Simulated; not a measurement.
LiPb: all-electron results

```
Li Pb
1.0
     3.52626    0.00000    0.00000
     0.00000    3.52626    0.00000
     0.00000    0.00000    3.52626
Li Pb
1 1
Cartesian
  0.0000 0.0000 0.0000
  1.7631 1.7631 1.7631
```

Atom numbers follow the list: Li1, Pb2.

The cell is the one relaxed in the Materials Project (mp-2314), not relaxed further here; entries there can be hypothetical.

No spin–orbit coupling, which matters for the heavy atoms here.

All numbers are computed: DFT, r2SCAN, all-electron LAPW, scalar-relativistic; DFT, r2SCAN, PAW with the program's default frozen-core files, scalar-relativistic.

For LAPW: a Γ-centred 12×12×12 k mesh, Fermi–Dirac smearing of 0.05 eV, basis error target 0.25 meV/atom, no spin polarisation. PAW takes a cutoff of 500 eV at this cell (files made with PBE, cores remade for this functional). The runs share mesh, smearing and spin set-up. Values come from LAPW unless marked.

```yaml
Band_gap: "none: with an odd electron count and no spin polarisation the bands can't all be full, a metal in this set-up (spin order or a larger cell could open a gap)"
Density_of_states_at_the_Fermi_level_0.2_eV_bin: 0.64 states/eV per cell
Volume_per_atom: 147.9 bohr³
```

(1) Predict this quantity. Bader charges (from the PAW run).

(2) Give the computed value. Pressure at this cell.

(3) Predict this quantity. Löwdin charges (with 0.06 e of the cell spilling out of the atomic basis, so their sizes and signs hang on that basis).

Answers

(1) Li1 +0.87, Pb2 -0.87 e.

(2) 0.59 GPa.

(3) Li1 0.68, Pb2 -0.61 e.

Of two timed runs behind this (inputs of 2 atoms), the shorter needed 17 s of wall time and the longer 25 s, on one thread of Arm Neoverse V2. Launch command: `dft run input.yaml --threads 1 --pin off --max-ram 2048MiB --backend cpu --events-out ev --progress --plain --runs-dir out`. The hosts were shared with other jobs. The program was a development build.
